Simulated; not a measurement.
# Notes on ScF₃

```
Sc F
1.0
     2.58992    1.49529    4.64514
    -2.58992    1.49529    4.64514
     0.00000   -2.99059    4.64514
Sc F
2 6
Cartesian
  0.0000 0.0000 0.0000
  0.0000 0.0000 6.9677
  1.5599 -0.2887 8.1290
  -0.5299 1.4953 8.1290
  -1.0300 -1.2066 8.1290
  -1.5599 0.2887 5.8064
  0.5299 -1.4953 5.8064
  1.0300 1.2066 5.8064
```

The numbers come from plane-wave PAW DFT: PBE, no spin polarisation, 420 eV, 6×6×6 Γ-centred k points, fermi-dirac occupations (width 0.0374 eV). Nothing was relaxed.

What do density and ELF say about some of the short contacts?

Sc–F at 1.97 Å: least valence density 0.62 e/Å³ and ELF 0.15 there. These are pseudo-fields; inside the PAW spheres they differ from the all-electron ones.

Which element gives electrons and which takes them?

Bader charges in e: Sc +2.20, F -0.73. In the mean Sc gives up most and F takes most.

Is there a gap, and of what kind?

The gap is 7.07 eV, indirect (the least direct gap found is 7.07 eV).

Which orbitals make up the band edges?

Within 0.7 eV of the edges, the states project mainly on F p (98 %) below the gap and on Sc d (92 %) above it.

What does the stress say?

The pressure is 13.2 GPa (compression positive), so with the atoms held at these fractions the cell would first expand.

Origin: a database entry at a rescaled volume. Caveats: atoms or cell far from equilibrium.

Timing: the run behind this (8 atoms in its input) took 56 s (wall time) on one thread (processor not recorded). The program was a development build.
